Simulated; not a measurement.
Input of a run:

input.yaml

```yaml
crystal:
  lattice:
    - [0.0, 2.8084536552, 2.8084536552]
    - [2.8084536552, 0.0, 2.8084536552]
    - [2.8084536552, 2.8084536552, 0.0]
  atoms:
    - { symbol: Se, position: [0.5, 0.5, 0.5] }
    - { symbol: Ge, position: [0.0, 0.0, 0.0] }
kpoints:
  mp_grid: { grid: [4, 4, 4] }
scf:
  occupations: { method: fermi_dirac, width: 0.05 }
hamiltonian:
  xc: { preset: hse06, exx: { coeff: 0.25, omega: 0.2 } }
  pseudopotentials: { kind: all_electron, datasets: crystal }
output:
  forces: true
  stress: true
```

Potentials or basis: all-electron PAW datasets made for the crystal.

Command:

```sh
$ dft run input.yaml --threads 1 --pin off --max-ram 3072MiB --backend cpu --events-out ev --progress --plain --runs-dir out
```

(1) What does it give for the pressure?

## Answers

(1) -0.1 GPa.

Caveat: the k mesh is coarse (spacing up to 0.48 Å⁻¹), so the values aren't converged, least of all with exact exchange.

The HSE(alpha single point behind this (2 atoms in its input) took 26 s (wall time) on one thread of Arm Neoverse V2, with a peak memory of 0.55 GiB. The host was shared with other jobs. The program was a development build.
